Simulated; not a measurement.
# TiPt: structure types compared

Which of 2 starting structures gives the lowest energy for TiPt? Each is relaxed alike.

Program: an electronic-structure code. Level of theory: DFT PBE, scalar-relativistic, plane waves, PAW. These are calculated values, not measurements.

**1. The starting structure**

It takes space group Pmma (No. 51, orthorhombic). The conventional cell has a = 4.600 Å, b = 2.768 Å, c = 4.850 Å, α = 90.00°, β = 90.00°, γ = 90.00°. Ti (site symmetry mm2) is surrounded by 8 Pt at 2.74 to 2.84 Å and 4 Ti at 2.77 to 3.00 Å. Pt (site symmetry mm2) has 8 Ti at 2.74 to 2.84 Å and 4 Pt at 2.77 to 2.93 Å as nearest neighbours.

Coordinates:

```
Ti Pt
1.0
     4.60029    0.00000    0.00000
     0.00000    2.76817    0.00000
     0.00000    0.00000    4.85031
Ti Pt
2 2
Cartesian
  1.1501 1.3841 3.3893
  3.4502 1.3841 1.4610
  1.1501 0.0000 0.9109
  3.4502 0.0000 3.9394
```

This is candidate A: structure listed in a database for this formula (Pmma, No. 51).

**2. A first look at the start (candidate A)**

The input, input.yaml:

```yaml
crystal:
  lattice:
    - [4.60029319, 0.0, 0.0]
    - [0.0, 2.76817254, 0.0]
    - [0.0, 0.0, 4.85030699]
  atoms:
    - { symbol: Ti, position: [0.25, 0.5, 0.69877908] }
    - { symbol: Ti, position: [0.75, 0.5, 0.30122092] }
    - { symbol: Pt, position: [0.25, 0.0, 0.18780749] }
    - { symbol: Pt, position: [0.75, 0.0, 0.81219251] }
basis:
  ecutwfc: 420
kpoints:
  mp_grid: { grid: [4, 6, 4] }
hamiltonian:
  xc: pbe
scf:
  occupations: { method: gaussian, width: 0.1 }
  lower_state_search: "off"
output:
  forces: true
  stress: true
  eigenvalues: true
```

On the command line:

```sh
$ dft run input.yaml --threads 1 --pin off --max-ram 2560MiB --backend cpu --events-out ev --progress --plain --runs-dir out
```

What it wrote, shortened:

```text
Warning: RAYON_NUM_THREADS=1 ignored (pool sized by the plan → 1); use --threads N
[...]
Pseudopotentials: kind: paw
Pseudopotential: Ti, paw, valence charge 12, recommended cutoff 420 eV (normal), Ti.paw
Pseudopotential: Pt, paw, valence charge 18, recommended cutoff 420 eV (normal), Pt.paw
Functional definition: PBE
[...]
Crystal: 4 atoms, lattice volume = 61.766 Å³
Basis set: ecut = 420 eV, 1195 PW (Γ), exchange–correlation on 64×40×72 points (8 copies of the dense FFT grid, shifted against one another)
Bands: 36, of which v1, the nominal top of the filled ones, is band 30 counted from 1 (29 counted from 0)
Symmetry: 8 space group operations
Space group: Pmma (ITA 51), of the structure as read, at distance tolerance 4.0e-5 Å
k-points: 36 of 96
[...]
SCF iter   1: F=—  HF=-30049.032292 eV  |F-HF|=—  |Δ(HF+E_count)|=         —  Δρ=7.88e-3  dr2=2.70e-2  ethr=1.77e-3  ⟨swp⟩=4.1  Hψ=4011  notcnv=0
[...]
SCF iter   6: F=-30049.030167 eV  HF=-30049.030167 eV  |F-HF|=1.12e-8  |Δ(HF+E_count)|=   3.46e-8  Δρ=1.33e-5  dr2=7.50e-8  ethr=1.67e-10  ⟨swp⟩=4.6  Hψ=5162  notcnv=0
[...]
SCF converged after 6 iterations
Free energy (F): -30049.030167 eV
[...]
E sigma→0 (E₀):  -30049.022467 eV
Entropy (-TS):   -0.015400 eV (-3.850 meV/atom)
Fermi energy:    19.343345 eV
[...]
--- Forces (eV/Å), atoms counted from 1 ---
  atom   1  Ti     0.00000000     0.00000000    -0.15170396
  atom   2  Ti     0.00000000     0.00000000     0.15170396
  atom   3  Pt     0.00000000     0.00000000     0.00475563
  atom   4  Pt     0.00000000     0.00000000    -0.00475563
[...]
--- Stress (GPa, compression-positive) ---
        3.963264       0.000000       0.000000
        0.000000       1.586045       0.000000
        0.000000       0.000000       4.038804
  P = ⅓ Tr σ = 3.1960 GPa (31.960 kbar)
--- Band table (eV; the first three rows and the last of 36) ---
[...]
```

Wall time 1.9 s (1 thread of Intel Xeon 6975P-C (Granite Rapids), shared host); peak memory 0.41 GiB.

From the probe: pressure 3.2 GPa, largest force 0.15 eV/Å, gap on this mesh none (metal). The gap decides the next run's mesh: 10×16×10 points.

**3. Full relaxation (candidate A)**

input.yaml, as its differences from that of step 2:

```diff
@@ -13,3 +13,3 @@
 kpoints:
-  mp_grid: { grid: [4, 6, 4] }
+  mp_grid: { grid: [10, 16, 10] }
 hamiltonian:
@@ -18,3 +18,2 @@
   occupations: { method: gaussian, width: 0.1 }
-  lower_state_search: "off"
 output:
@@ -23 +22,6 @@
   eigenvalues: true
+relax:
+  adjacent_minimum: "off"
+  f_tol: 0.01
+  max_steps: 80
+  cell: { stress_tol: 0.05 }
```

On the command line:

```sh
$ dft run input.yaml --threads 1 --pin off --max-ram 2560MiB --backend cpu --events-out ev --progress --plain --runs-dir out
```

What it wrote:

```text
Warning: RAYON_NUM_THREADS=1 ignored (pool sized by the plan → 1); use --threads N
Engine: dft, x86_64-unknown-linux-gnu
[... 4 set-up lines as earlier in the session ...]
  parameter kappa = 0.804
  parameter beta = 0.06672455060314922
  exchange = pbe_x(kappa = kappa, mu = beta*pi^2/3)
  correlation = pbe_c(beta = beta)
Crystal: 4 atoms, lattice volume = 61.766 Å³
Basis set: ecut = 420 eV, 1195 PW (Γ), exchange–correlation on 64×40×72 points (8 copies of the dense FFT grid, shifted against one another)
Bands: 36, of which v1, the nominal top of the filled ones, is band 30 counted from 1 (29 counted from 0)
[... 2 set-up lines as earlier in the session ...]
k-points: 324 of 1600
Non-local potential: Ti, projectors of the file, l = 0: 3, l = 1: 2, l = 2: 3, l = 3: 1
Non-local potential: Pt, projectors of the file, l = 0: 3, l = 1: 2, l = 2: 2, l = 3: 1
PAW form: soft (Blöchl's): semilocal exchange-correlation on the pseudo side does not see the compensation charge
PAW one-centre angular grid: Ti, 590 points (default); XC on 64 Gauss nodes
PAW one-centre angular grid: Pt, 590 points (default); XC on 64 Gauss nodes
Initial density: superposition of atomic densities (neutral atoms: chi_scale 0, normalization atom), corrected by the library's trained network
Initial wavefunctions: pseudopotential atomic-orbital guess
Functional: x = pbe(κ = 0.804, μ = 0.2195149727645171), c = pbe(β = 0.06672455060314922)
SCF iter   1: F=—  HF=-30049.075522 eV  |F-HF|=—  |Δ(HF+E_count)|=         —  Δρ=6.60e-3  dr2=3.93e-2  ethr=1.77e-3  ⟨swp⟩=4.1  Hψ=36016  notcnv=0
preconditioner: auto → Kerker (q_TF=auto, 2.715 Å⁻¹)  [metal: Δε(μ)=0.006 eV  Ē_g=4.951 eV  σ=0.100 eV  W_gap=0.03  n_scr=20 (ndim 8)  ℏωp=25.0 eV  f_vac=0.000  D(μ)=4.12/eV (n_scr^D=42)]
SCF iter   2: F=—  HF=-30049.074167 eV  |F-HF|=—  |Δ(HF+E_count)|=   1.35e-3  Δρ=3.66e-3  dr2=1.40e-2  ethr=6.55e-5  ⟨swp⟩=1.1  Hψ=14285  notcnv=0
SCF iter   3: F=—  HF=-30049.072620 eV  |F-HF|=—  |Δ(HF+E_count)|=   1.55e-3  Δρ=7.10e-4  dr2=6.72e-4  ethr=2.34e-5  ⟨swp⟩=2.0  Hψ=15211  notcnv=0
SCF iter   4: F=—  HF=-30049.072480 eV  |F-HF|=—  |Δ(HF+E_count)|=   1.40e-4  Δρ=1.69e-4  dr2=3.10e-5  ethr=1.12e-6  ⟨swp⟩=2.0  Hψ=15845  notcnv=0
SCF iter   5: F=—  HF=-30049.072403 eV  |F-HF|=—  |Δ(HF+E_count)|=   7.70e-5  Δρ=5.28e-5  dr2=1.40e-6  ethr=5.16e-8  ⟨swp⟩=2.0  Hψ=16967  notcnv=0
SCF iter   6: F=—  HF=-30049.072403 eV  |F-HF|=—  |Δ(HF+E_count)|=   5.84e-8  Δρ=1.40e-5  dr2=1.06e-7  ethr=2.34e-9  ⟨swp⟩=2.0  Hψ=17650  notcnv=0
SCF iter   7: F=-30049.072403 eV  HF=-30049.072403 eV  |F-HF|=6.22e-10  |Δ(HF+E_count)|=   7.46e-9  Δρ=3.58e-6  dr2=5.87e-9  ethr=1.67e-10  ⟨swp⟩=5.4  Hψ=35682  notcnv=0
SCF 1 converged in 7 iterations: F = -30049.072403 eV  dr2 = 5.87e-9
relax step   1: F+E_penalty+E_count = -30049.07240288 eV  Δ(F+E_penalty+E_count) = +0.000e0 eV  max|allowed force component| = 8.890e-2 eV/Å  Δτ_max = 0.0000 Å  P = +3.292 GPa  Ω = 61.766 Å³  (7 SCF iters, dr2 threshold 1.00e-7 eV, accepted)
Crystal: 4 atoms, lattice volume = 64.191 Å³
Basis set: ecut = 420 eV, 1251 PW (Γ), exchange–correlation on 64×40×72 points (8 copies of the dense FFT grid, shifted against one another)
Initial density: handed on by an earlier stage of this run
Initial wavefunctions: those handed on with the density
iter 1 solved again at ethr=4.05e-4 eV; its pass at ethr=3.10e-3 eV (dr2=2.43e-1 eV) is discarded
SCF iter   1: F=—  HF=-30049.094214 eV  |F-HF|=—  |Δ(HF+E_count)|=         —  Δρ=1.33e-2  dr2=2.45e-1  ethr=4.05e-4  ⟨swp⟩=1.0  Hψ=53651  notcnv=0
preconditioner: auto → Kerker (q_TF=auto, 2.698 Å⁻¹)  [metal: Δε(μ)=0.002 eV  Ē_g=4.814 eV  σ=0.100 eV  W_gap=0.01  n_scr=22 (ndim 8)  ℏωp=24.5 eV  f_vac=0.000  D(μ)=4.23/eV (n_scr^D=42)]
SCF iter   2: F=—  HF=-30049.069696 eV  |F-HF|=—  |Δ(HF+E_count)|=   2.45e-2  Δρ=5.75e-3  dr2=5.12e-2  ethr=4.05e-4  ⟨swp⟩=1.9  Hψ=12577  notcnv=0
SCF iter   3: F=—  HF=-30049.063390 eV  |F-HF|=—  |Δ(HF+E_count)|=   6.31e-3  Δρ=1.11e-3  dr2=9.36e-4  ethr=8.54e-5  ⟨swp⟩=2.0  Hψ=14053  notcnv=0
SCF iter   4: F=—  HF=-30049.063226 eV  |F-HF|=—  |Δ(HF+E_count)|=   1.64e-4  Δρ=2.35e-4  dr2=8.51e-5  ethr=1.56e-6  ⟨swp⟩=2.2  Hψ=18075  notcnv=0
SCF iter   5: F=—  HF=-30049.063162 eV  |F-HF|=—  |Δ(HF+E_count)|=   6.35e-5  Δρ=6.94e-5  dr2=3.74e-6  ethr=1.42e-7  ⟨swp⟩=2.0  Hψ=15316  notcnv=0
SCF iter   6: F=—  HF=-30049.063162 eV  |F-HF|=—  |Δ(HF+E_count)|=   8.24e-7  Δρ=2.14e-5  dr2=4.69e-7  ethr=6.67e-10  ⟨swp⟩=6.1  Hψ=47155  notcnv=0
SCF iter   7: F=-30049.063162 eV  HF=-30049.063162 eV  |F-HF|=1.30e-8  |Δ(HF+E_count)|=   7.51e-8  Δρ=5.64e-6  dr2=2.29e-8  ethr=6.67e-10  ⟨swp⟩=4.2  Hψ=37759  notcnv=0
SCF 2 converged in 7 iterations: F = -30049.063162 eV  dr2 = 2.29e-8
relax step   2: F+E_penalty+E_count = -30049.06316156 eV  Δ(F+E_penalty+E_count) = +9.241e-3 eV  max|allowed force component| = 4.009e-2 eV/Å  Δτ_max = 0.0052 Å  P = -4.114 GPa  Ω = 64.191 Å³  energy of the carried Pulay correction = -7.859e-4 eV  (7 SCF iters, dr2 threshold 4.00e-7 eV, rejected (line search))
Crystal: 4 atoms, lattice volume = 62.813 Å³
Basis set: ecut = 420 eV, 1219 PW (Γ), exchange–correlation on 64×40×72 points (8 copies of the dense FFT grid, shifted against one another)
iter 1 solved again at ethr=1.43e-4 eV; its pass at ethr=3.10e-3 eV (dr2=8.57e-2 eV) is discarded
SCF iter   1: F=—  HF=-30049.093073 eV  |F-HF|=—  |Δ(HF+E_count)|=         —  Δρ=7.79e-3  dr2=8.26e-2  ethr=1.43e-4  ⟨swp⟩=1.0  Hψ=52908  notcnv=0
preconditioner: auto → Kerker (q_TF=auto, 2.708 Å⁻¹)  [metal: Δε(μ)=0.002 eV  Ē_g=4.747 eV  σ=0.100 eV  W_gap=0.01  n_scr=20 (ndim 8)  ℏωp=24.8 eV  f_vac=0.000  D(μ)=4.36/eV (n_scr^D=46)]
SCF iter   2: F=—  HF=-30049.085279 eV  |F-HF|=—  |Δ(HF+E_count)|=   7.79e-3  Δρ=3.41e-3  dr2=1.78e-2  ethr=1.38e-4  ⟨swp⟩=1.0  Hψ=11666  notcnv=0
SCF iter   3: F=—  HF=-30049.083045 eV  |F-HF|=—  |Δ(HF+E_count)|=   2.23e-3  Δρ=6.22e-4  dr2=4.40e-4  ethr=2.97e-5  ⟨swp⟩=1.9  Hψ=13436  notcnv=0
SCF iter   4: F=—  HF=-30049.082963 eV  |F-HF|=—  |Δ(HF+E_count)|=   8.18e-5  Δρ=1.22e-4  dr2=1.26e-5  ethr=7.34e-7  ⟨swp⟩=2.0  Hψ=16152  notcnv=0
SCF iter   5: F=—  HF=-30049.082899 eV  |F-HF|=—  |Δ(HF+E_count)|=   6.39e-5  Δρ=4.46e-5  dr2=2.09e-6  ethr=2.10e-8  ⟨swp⟩=2.1  Hψ=17456  notcnv=0
SCF iter   6: F=—  HF=-30049.082899 eV  |F-HF|=—  |Δ(HF+E_count)|=   1.38e-7  Δρ=1.06e-5  dr2=1.20e-7  ethr=3.48e-9  ⟨swp⟩=2.0  Hψ=16194  notcnv=0
SCF iter   7: F=—  HF=-30049.082899 eV  |F-HF|=—  |Δ(HF+E_count)|=   1.80e-8  Δρ=3.23e-6  dr2=9.01e-9  ethr=2.00e-10  ⟨swp⟩=2.0  Hψ=16192  notcnv=0
SCF iter   8: F=—  HF=-30049.082899 eV  |F-HF|=—  |Δ(HF+E_count)|=  5.24e-10  Δρ=6.36e-7  dr2=2.19e-10  ethr=1.50e-11  ⟨swp⟩=2.1  Hψ=15051  notcnv=0
SCF iter   9: F=-30049.082899 eV  HF=-30049.082899 eV  |F-HF|=7.28e-12  |Δ(HF+E_count)|=  7.28e-12  Δρ=1.21e-7  dr2=7.19e-12  ethr=1.00e-12  ⟨swp⟩=4.3  Hψ=38189  notcnv=0
the search or the solves at the SCF's close seem to have found levels that the self-consistency loop had missed (the run counts 4). By its estimate they hold under 1e-12 electrons; where the run keeps them, the occupations were computed again with them
SCF 3 converged in 9 iterations: F = -30049.082899 eV  dr2 = 7.19e-12
relax step   3: F+E_penalty+E_count = -30049.08289924 eV  Δ(F+E_penalty+E_count) = -1.050e-2 eV  max|allowed force component| = 9.466e-3 eV/Å  Δτ_max = 0.0024 Å  P = -0.149 GPa  Ω = 62.813 Å³  energy of the carried Pulay correction = -3.430e-4 eV  (9 SCF iters, accepted)
Crystal: 4 atoms, lattice volume = 62.759 Å³
iter 1 solved again at ethr=3.91e-7 eV; its pass at ethr=3.10e-3 eV (dr2=2.35e-4 eV) is discarded
SCF iter   1: F=—  HF=-30049.083060 eV  |F-HF|=—  |Δ(HF+E_count)|=         —  Δρ=4.16e-4  dr2=2.35e-4  ethr=3.91e-7  ⟨swp⟩=2.8  Hψ=49871  notcnv=0
preconditioner: auto → Kerker (q_TF=auto, 2.708 Å⁻¹)  [metal: Δε(μ)=0.002 eV  Ē_g=4.813 eV  σ=0.100 eV  W_gap=0.01  n_scr=20 (ndim 8)  ℏωp=24.8 eV  f_vac=0.000  D(μ)=4.32/eV (n_scr^D=42)]
SCF iter   2: F=—  HF=-30049.083044 eV  |F-HF|=—  |Δ(HF+E_count)|=   1.63e-5  Δρ=1.98e-4  dr2=6.00e-5  ethr=3.91e-7  ⟨swp⟩=1.0  Hψ=11664  notcnv=0
SCF iter   3: F=—  HF=-30049.082964 eV  |F-HF|=—  |Δ(HF+E_count)|=   8.01e-5  Δρ=4.44e-5  dr2=4.06e-6  ethr=1.00e-7  ⟨swp⟩=1.6  Hψ=12222  notcnv=0
SCF iter   4: F=—  HF=-30049.082963 eV  |F-HF|=—  |Δ(HF+E_count)|=   1.14e-6  Δρ=1.22e-5  dr2=1.78e-7  ethr=6.76e-9  ⟨swp⟩=2.2  Hψ=15533  notcnv=0
iter 5 did not close the SCF: its close was put off for the readings that it lacked (scf_convergence_deferred on its scf_iter line)
SCF iter   5: F=-30049.082963 eV  HF=-30049.082963 eV  |F-HF|=4.79e-9  |Δ(HF+E_count)|=   4.38e-8  Δρ=3.91e-6  dr2=6.76e-9  ethr=2.97e-10  ⟨swp⟩=2.0  Hψ=16653  notcnv=0
SCF iter   6: F=-30049.082963 eV  HF=-30049.082963 eV  |F-HF|=7.28e-11  |Δ(HF+E_count)|=   2.05e-9  Δρ=1.04e-6  dr2=5.83e-10  ethr=1.13e-11  ⟨swp⟩=1.1  Hψ=34067  notcnv=0
SCF 4 converged in 6 iterations: F = -30049.082963 eV  dr2 = 5.83e-10
relax step   4: F+E_penalty+E_count = -30049.08296289 eV  Δ(F+E_penalty+E_count) = -6.364e-5 eV  max|allowed force component| = 4.636e-3 eV/Å  Δτ_max = 0.0012 Å  P = -0.001 GPa  Ω = 62.759 Å³  energy of the carried Pulay correction = -3.254e-4 eV  (6 SCF iters, dr2 threshold 9.70e-8 eV, accepted)
Initial wavefunctions: pseudopotential atomic-orbital guess (no wavefunctions were taken with the density)
iter 1 solved again at ethr=1.16e-8 eV; its pass at ethr=3.10e-3 eV (dr2=6.94e-6 eV) is discarded
SCF iter   1: F=—  HF=-30049.083311 eV  |F-HF|=—  |Δ(HF+E_count)|=         —  Δρ=1.28e-4  dr2=3.36e-7  ethr=1.16e-8  ⟨swp⟩=3.4  Hψ=69275  notcnv=0
preconditioner: auto → Kerker (q_TF=auto, 2.708 Å⁻¹)  [metal: Δε(μ)=0.002 eV  Ē_g=4.816 eV  σ=0.100 eV  W_gap=0.01  n_scr=20 (ndim 8)  ℏωp=24.8 eV  f_vac=0.000  D(μ)=4.31/eV (n_scr^D=42)]
SCF iter   2: F=—  HF=-30049.083267 eV  |F-HF|=—  |Δ(HF+E_count)|=   4.48e-5  Δρ=6.52e-5  dr2=8.61e-8  ethr=5.59e-10  ⟨swp⟩=2.3  Hψ=21257  notcnv=0
SCF iter   3: F=—  HF=-30049.083273 eV  |F-HF|=—  |Δ(HF+E_count)|=   6.59e-6  Δρ=1.97e-6  dr2=2.60e-10  ethr=1.43e-10  ⟨swp⟩=2.2  Hψ=14467  notcnv=0
iter 4 did not close the SCF: its close was put off for the readings that it lacked (scf_convergence_deferred on its scf_iter line)
SCF iter   4: F=-30049.083273 eV  HF=-30049.083273 eV  |F-HF|=3.64e-11  |Δ(HF+E_count)|=   4.46e-9  Δρ=2.99e-7  dr2=2.40e-11  ethr=1.00e-12  ⟨swp⟩=2.2  Hψ=17241  notcnv=0
iter 5 did not close the SCF: its close was put off for the readings that it lacked (scf_convergence_deferred on its scf_iter line)
SCF iter   5: F=-30049.083273 eV  HF=-30049.083273 eV  |F-HF|=3.64e-12  |Δ(HF+E_count)|=  2.18e-11  Δρ=7.41e-8  dr2=3.17e-12  ethr=1.00e-12  ⟨swp⟩=1.0  Hψ=11664  notcnv=0
iter 6 did not close the SCF: its close was put off for the readings that it lacked (scf_convergence_deferred on its scf_iter line)
SCF iter   6: F=-30049.083273 eV  HF=-30049.083273 eV  |F-HF|=1.82e-11  |Δ(HF+E_count)|=  7.28e-12  Δρ=1.46e-8  dr2=1.13e-13  ethr=1.00e-12  ⟨swp⟩=1.0  Hψ=11664  notcnv=0
iter 7 did not close the SCF: its close was put off for the readings that it lacked (scf_convergence_deferred on its scf_iter line)
SCF iter   7: F=-30049.083273 eV  HF=-30049.083273 eV  |F-HF|=0.00e0  |Δ(HF+E_count)|=  7.28e-12  Δρ=4.37e-9  dr2=1.20e-14  ethr=1.00e-12  ⟨swp⟩=1.0  Hψ=11664  notcnv=0
SCF iter   8: F=-30049.083273 eV  HF=-30049.083273 eV  |F-HF|=1.09e-11  |Δ(HF+E_count)|=  7.28e-12  Δρ=1.27e-9  dr2=1.95e-15  ethr=1.00e-12  ⟨swp⟩=1.0  Hψ=24624  notcnv=0
SCF 5 converged in 8 iterations: F = -30049.083273 eV  dr2 = 1.95e-15
relax step   5: F+E_penalty+E_count = -30049.08327317 eV  Δ(F+E_penalty+E_count) = -3.103e-4 eV  max|allowed force component| = 4.672e-3 eV/Å  Δτ_max = 0.0000 Å  P = -0.006 GPa  Ω = 62.759 Å³  stress off target by 1.40e-2 GPa  SCF on the basis re-selected at this cell (its energy is not comparable with the rows above)  (8 SCF iters)
basis re-selected at this cell: Δ(F+E_penalty+E_count) = -3.103e-4 eV, ΔP = -0.005 GPa vs the last step (what re-selecting the basis moved, of the pressure what is left beyond the Pulay correction that the steps carried, after the strain that the cell walked since its last selection, with what the two solves' SCF thresholds leave and, on support functions, any second-order correction that the steps lacked; it is no measure of the basis error at this ecutwfc). This SCF's stress stands 1.40e-2 GPa from its target on what of the cell is left free (relax.cell.stress_tol is 5.00e-2 GPa) and its largest allowed force component is 4.67e-3 eV/Å (relax.f_tol is 1.00e-2 eV/Å): within both
SCF converged after 8 iterations
Free energy (F): -30049.083273 eV
Harris-Foulkes:  -30049.083273 eV  (|F-HF|=1.09e-11)
Internal energy: -30049.061700 eV  (E = F + TS)
E sigma→0 (E₀):  -30049.072486 eV
Entropy (-TS):   -0.021573 eV (-5.393 meV/atom)
Fermi energy:    18.903291 eV
--- Per-component energies (eV) ---
  E_band       = -625.127997
  E_kinetic    = 1820.902002
  E_local      = -4799.031533  (includes V_loc(G=0)·N_el)
  E_nonlocal   = 409.871674
  E_hartree    = 1857.313169
  E_xc         = -721.785414
  E_vxc        = -853.932658  (∫ρ·V_xc dr)
  E_paw        = -21001.564677  (= ΣΔE_a)
  E_vpaw       = -917.564460  (= ΣTr[D̂ρ^β])
  E_aug_tail   = 0.000640  (compensation charges beyond the density's cutoff)
  E_ewald      = -7614.767561
  E_smearing   = -0.021573  (= −TS)
  E_closure    = 0.000000  (closes the sum)
  Σ components = -30049.083273   (vs F -30049.083273, Δ=0.00e0)
--- Forces (eV/Å), atoms counted from 1 ---
  atom   1  Ti     0.00000000     0.00000000     0.00015037
  atom   2  Ti     0.00000000     0.00000000    -0.00015037
  atom   3  Pt     0.00000000     0.00000000    -0.00467205
  atom   4  Pt     0.00000000     0.00000000     0.00467205
  max |Σ_I F_I| component: 0.00e0 eV/Å
--- Stress (GPa, compression-positive) ---
       -0.003380       0.000000       0.000000
        0.000000      -0.013983       0.000000
        0.000000       0.000000      -0.000697
  P = ⅓ Tr σ = -0.0060 GPa (-0.060 kbar)
--- Band table (eV; the first three rows and the last of 324) ---
  k-point 0: bands = ["-79.9441", "-79.9398", "-38.2781", "-38.2501", "-34.1688", "-34.1408", "-34.0967", "-34.0963", "-34.0623", "-34.0526", "-14.6458", "-14.6277", "-14.5242", "-14.4998", "-14.1274", "-14.1074", "10.2423", "12.5913", "13.1066", "13.4176", "13.4641", "15.5458", "16.0184", "16.1867", "16.6356", "16.6862", "16.7557", "16.8543", "17.9121", "18.6802", "18.7194", "18.8879", "19.6350", "20.7321", "21.5496", "21.5628"]
  k-point 1: bands = ["-79.9441", "-79.9398", "-38.2782", "-38.2503", "-34.1687", "-34.1403", "-34.0966", "-34.0965", "-34.0623", "-34.0527", "-14.6452", "-14.6274", "-14.5266", "-14.5004", "-14.1275", "-14.1075", "10.3164", "12.5963", "13.1326", "13.4477", "13.5100", "15.5080", "16.0307", "16.2219", "16.5090", "16.5551", "16.7752", "16.8401", "17.9037", "18.6521", "18.7103", "18.8580", "19.5943", "20.9510", "21.4746", "21.5470"]
  k-point 2: bands = ["-79.9440", "-79.9398", "-38.2787", "-38.2508", "-34.1682", "-34.1390", "-34.0969", "-34.0961", "-34.0622", "-34.0527", "-14.6436", "-14.6267", "-14.5331", "-14.5022", "-14.1277", "-14.1078", "10.5308", "12.5891", "13.2072", "13.5364", "13.6442", "15.3544", "16.0649", "16.1813", "16.2831", "16.3199", "16.8007", "16.8249", "17.8693", "18.5842", "18.7146", "18.7799", "19.5021", "20.9371", "21.2780", "21.4160"]
  k-point 323: bands = ["-79.9310", "-79.9310", "-38.1959", "-38.1959", "-34.3028", "-34.3028", "-34.1359", "-34.1359", "-34.0682", "-34.0682", "-14.6409", "-14.6409", "-14.5854", "-14.5854", "-14.4462", "-14.4462", "12.9621", "12.9621", "13.4489", "13.4489", "14.3588", "14.3588", "14.7860", "14.7860", "17.0689", "17.0689", "19.3281", "19.3281", "19.5606", "19.5606", "19.9911", "19.9911", "20.1702", "20.1702", "21.5386", "21.5386"]
--- Relaxed structure (4 steps of the walk, 3 accepted, 1 SCFs on fresh bases) ---
  F+E_penalty+E_count = -30049.08327317 eV   max|allowed force component| = 4.672e-3 eV/Å   (the final SCF, on the basis selected at the relaxed cell)
  cell:  # Å, volume = 62.7586 Å³
    - [4.632223260938716, 0.0, 0.0]
    - [0.0, 2.776002227197492, 0.0]
    - [0.0, 0.0, 4.880492769160284]
  atoms:
    - { symbol: Ti, position: [0.25, 0.5, 0.6981092732891772] }
    - { symbol: Ti, position: [0.7499999999999999, 0.5, 0.3018907267108229] }
    - { symbol: Pt, position: [0.25, 0.0, 0.18855457229149244] }
    - { symbol: Pt, position: [0.7499999999999999, 0.0, 0.8114454277085076] }
```

Wall time 92 s (1 thread of Intel Xeon 6975P-C (Granite Rapids), shared host); peak memory 0.81 GiB.

The steps of the relaxation:

```csv
step,E - E(step 1) (eV/cell),largest force component (eV/Å),pressure (GPa),volume (Å³)
1,0.0000,0.0889,3.29,61.77
2,0.0092,0.0401,-4.11,64.19
3,-0.0105,0.0095,-0.15,62.81
4,-0.0106,0.0046,0.00,62.76
5,-0.0109,0.0047,-0.01,62.76
```

Step 1 is the start. Step 5 repeats the geometry before it on a plane-wave basis chosen anew for that cell, so its energy need not be comparable with the rows above. Step 2 was tried and not accepted.

|  | before | after | change |
| --- | --- | --- | --- |
| a (Å) | 4.600 | 4.632 | +0.7 % |
| b (Å) | 2.768 | 2.776 | +0.3 % |
| c (Å) | 4.850 | 4.880 | +0.6 % |
| volume (Å³/atom) | 15.44 | 15.69 | +1.6 % |
| shortest distance (Å) | 2.740 | 2.756 | +0.6 % |
| space group (0.01 Å) | Pmma | Pmma | same |

The run keeps the 8 symmetry operations of the start, so it could not have lowered the symmetry.

(Continued in part 2 of 2.)
